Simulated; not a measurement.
## NaHO, relaxation

Run with:

```bash
dft run input.yaml --threads 2 --pin off --max-ram 3584MiB --backend cpu --events-out ev --progress --plain --runs-dir out
```

The input file (plane waves):

```yaml
crystal:
  lattice:
    - [3.44959526, 0.0, 0.0]
    - [0.0, 3.44356801, 0.0]
    - [-2.0677983, 0.0, 5.73411333]
  atoms:
    - { symbol: O, position: [0.164, 0.25, 0.227] }
    - { symbol: O, position: [0.836, 0.75, 0.773] }
    - { symbol: Na, position: [0.32, 0.25, 0.829] }
    - { symbol: Na, position: [0.68, 0.75, 0.171] }
    - { symbol: H, position: [0.054, 0.25, 0.386] }
    - { symbol: H, position: [0.946, 0.75, 0.614] }
  symmetry: { tolerance: 0.0003 }
kpoints:
  mp_grid: { grid: [6, 5, 3], shift: [0, 0, 0] }
magnetization:
  noncollinear: true
  spin_orbit: true
scf:
  occupations: { method: fermi_dirac }
  lower_state_search: "off"
hamiltonian:
  pseudopotentials: { kind: paw_fr }
  xc: pbesol
basis:
  ecutwfc: 420
  fft_grid_basis: typed
relax:
  max_steps: 60
  f_tol: 0.03
output:
  forces: true
  stress: true
  eigenvalues: true
  bader: true
  populations: true
  elf: true
  write_potential: true
  volumetric_format: npy
  dos:
    e_range: [-12, 8]
    de: 0.05
    projected: { site_lists: { H: [H], Na: [Na], O: [O] } }
    method: { smearing: { sigma: 0.1, scheme: gaussian } }
checkpoint:
  read: saved_state
```

Origin of the cell: a database entry, scaled a little.

The smearing width isn't typed, so it takes its default of 0.1 eV.

The saved state is a converged single point of the same cell.

Steps:

| step | ΔF (meV/atom) | max force component (eV/Å) | SCF iterations | step was |
| --- | --- | --- | --- | --- |
| 1 | 0.0 | 3.380 | 7 | accepted |
| 2 | -161.5 | 2.455 | 6 | accepted |
| 3 | -210.3 | 2.775 | 6 | accepted |
| 4 | -254.8 | 0.352 | 6 | accepted |
| 5 | -273.3 | 0.710 | 6 | accepted |
| 6 | -304.3 | 0.618 | 6 | accepted |
| 7 | -337.0 | 0.728 | 7 | accepted |
| 8 | -360.1 | 0.169 | 7 | accepted |
| 9 | -363.8 | 0.035 | 6 | accepted |
| 10 | -364.0 | 0.020 | 6 | accepted |

The starting structure.

Space group P2_1/m (No. 11); the run's cell has a = 3.450 Å, b = 3.444 Å, c = 6.096 Å, α = 90.00°, β = 109.83°, γ = 90.00°. Shortest distances: H–O 1.15 Å, H–Na 2.28 Å, H–H 2.32 Å, Na–O 2.34 Å, Na–Na 2.66 Å, O–O 3.13 Å.

After:

Space group P2_1/m (No. 11); the run's cell has a = 3.450 Å, b = 3.444 Å, c = 6.096 Å, α = 90.00°, β = 109.83°, γ = 90.00°. Shortest distances: H–O 0.97 Å, H–H 2.08 Å, Na–O 2.32 Å, H–Na 2.73 Å, Na–Na 3.13 Å, O–O 3.44 Å.

```yaml
crystal:
  lattice:
    - [3.44960, 0.00000, 0.00000]
    - [0.00000, 3.44357, 0.00000]
    - [-2.06780, 0.00000, 5.73411]
  atoms:
    - { symbol: O, position: [0.38448, 0.25000, 0.23000] }
    - { symbol: O, position: [0.61552, 0.75000, 0.77000] }
    - { symbol: Na, position: [0.14963, 0.25000, 0.82605] }
    - { symbol: Na, position: [0.85037, 0.75000, 0.17395] }
    - { symbol: H, position: [0.47060, 0.25000, 0.39952] }
    - { symbol: H, position: [0.52940, 0.75000, 0.60048] }
```

* Free energy lowered by: 364.0 meV/atom
* Final pressure: -1.74 GPa
* Relaxation steps listed: 10
* Gap on the mesh: 2.73 eV

Caveats: the SCF threshold is looser than advised for a stress; the database entry stands far from equilibrium and may be faulty; the relaxation held the start's symmetry, so the end may be a saddle point.

The run took 2.1 min on 2 threads of Intel(R) Xeon(R) Platinum 8375C CPU @ 2.90GHz (Ice Lake) (shared host), peak memory 0.56 GiB, from a saved density.
